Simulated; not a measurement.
RbCl at 21 GPa: from Born charge to LO–TO splitting and polaron coupling

The calculation used DFT PBE, scalar-relativistic, plane waves, PAW. Cutoff 420 eV, 6×6×6 k-points (Γ-centred), fixed occupations. No spin polarisation. Phonons by linear response, acoustic sum rule imposed.

The cell, relaxed at 21 GPa:
```cif
data_structure
_symmetry_space_group_name_H-M 'Pm-3m'
_symmetry_Int_Tables_number 221
_cell_length_a 3.4615
_cell_length_b 3.4615
_cell_length_c 3.4615
_cell_angle_alpha 90.000
_cell_angle_beta 90.000
_cell_angle_gamma 90.000
_cell_volume 41.48
loop_
_atom_site_label
_atom_site_type_symbol
_atom_site_symmetry_multiplicity
_atom_site_Wyckoff_symbol
_atom_site_fract_x
_atom_site_fract_y
_atom_site_fract_z
_atom_site_occupancy
Rb1 Rb 1 a 0.00000 0.00000 0.00000 1
Cl1 Cl 1 b 0.50000 0.50000 0.50000 1
```

Other phases may be more stable at this pressure.

Linear response gives ν_TO = 229.5 cm⁻¹, Born charges ±1.254 e (positive on Rb) and ε∞ = 3.341. The primitive cell holds 41.475 Å³, and the masses are 85.468 and 35.450 amu.

**Question.** Find ν_LO and the static dielectric constant.

**Answer.** The long-wave field adds a restoring force: ω_LO² − ω_TO² = Z*²e²/(ε_vac ε∞ μV). In these units ν_LO² − ν_TO² = 4.92064×10⁷ Z*²/(μ V ε∞) cm⁻², with μ = m₁m₂/(m₁ + m₂) = 25.057 amu: 22274 cm⁻². So ν_LO = √(229.5² + 22274) = 273.7 cm⁻¹, and the run gives 273.7. Lyddane–Sachs–Teller then gives ε0 = ε∞ (ν_LO/ν_TO)² = 4.75, against 4.75 in the run (it forms both from the same three quantities, so the match checks the arithmetic only). Between ν_TO and ν_LO the dielectric function is negative and an undamped crystal reflects fully: a reststrahlen band from 36.5 to 43.6 μm.

**Question.** What do the Clausius–Mossotti polarisability and the Szigeti charge come to?

**Answer.** With the Lorentz local field, α = (3V/4π)(ε∞ − 1)/(ε∞ + 2) = 4.34 Å³ for the pair, and e_S = 3Z*/(ε∞ + 2) = 0.70 e. The Born charge includes the electrons' response to the dipole's own local field, and e_S takes that enhancement out. The Lorentz field assumes point-like polarisable ions, a fair picture at this small ε∞.

**Question.** How strongly does a slow electron couple to the LO mode?

**Answer.** For one isotropic parabolic band, Fröhlich's constant is α_F = (1/ε∞ − 1/ε0) √(m* Ry/ħω_LO), with Ry = 13.606 eV, ħω_LO = 33.9 meV and m* in free-electron masses: α_F = 0.0890 × 20.02 × √m* = 1.78 √m*. The band mass isn't part of this run; for m* = 0.1, 0.3 and 1 it gives 0.56, 0.98, 1.78. In weak coupling the polaron lies α_F ħω_LO below the band edge (33 meV at m* = 0.3) with a mass m*(1 + α_F/6); past α_F of about 5 or 6 that expansion fails. A semilocal functional's ε∞ tends to be too large, which taken alone lowers α_F.

This CsCl-type form isn't the usual stable structure of the compound at low pressure.

Time and hardware: the PBE phonon run behind this took 12 s on one thread (processor not recorded). The program was a development build.
